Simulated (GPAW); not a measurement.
Crystal: Ti.

```
Ti
1.0
     0.00000    2.03000    2.03000
     2.03000    0.00000    2.03000
     2.03000    2.03000    0.00000
Ti
1
Direct
  0.00000 0.00000 0.00000
```

This isn't the form of Ti at room conditions, which is hcp.

| Item | Value |
| --- | --- |
| Program | GPAW 26.7.0 |
| Task | relaxation of cell and atoms |
| Functional | PBEsol |
| Dispersion | D3(BJ) |
| Potentials or basis | PAW data sets generated in the run's folder for this functional |
| Cutoff | 600 eV |
| Basis | pw |
| k mesh | 11 × 11 × 11 |
| Occupations | fermi-dirac, width 0.05 eV |
| Spin | no spin polarisation |

At the start: pressure -7.0 GPa; volume 16.73 Å³/atom.

**Question.** How do energy, volume and symmetry change on relaxing?

**Answer.** Over 3 steps the energy falls by 17.9 meV/atom and the volume is 15.71 Å³/atom (-6.1 %); space group Fm-3m (No. 225, to 0.05 Å).

Step by step:
| step | energy change (eV) | largest force (eV/Å) | pressure (GPa) | volume (Å³) |
| --- | --- | --- | --- | --- |
| 1 | 0.0000 | 0.0000 | -6.98 | 16.73 |
| 2 | -0.0147 | 0.0000 | -3.64 | 16.22 |
| 3 | -0.0179 | 0.0000 | 0.20 | 15.71 |

Final structure:
```yaml
crystal:
  lattice:
    - [0.00000, 1.98771, 1.98771]
    - [1.98771, 0.00000, 1.98771]
    - [1.98771, 1.98771, 0.00000]
  atoms:
    - { symbol: Ti, position: [0.00000, 0.00000, 0.00000] }
```

Caveat: the real-space grid changes only in steps as the cell moves; pairwise dispersion overbinds metals, which lowers pressure and volume.

Time and hardware: the PBEsol+D3(BJ) cell relaxation behind this took 23 s (wall time) on one thread of Arm Neoverse V2. The host was shared, so the time is rough.
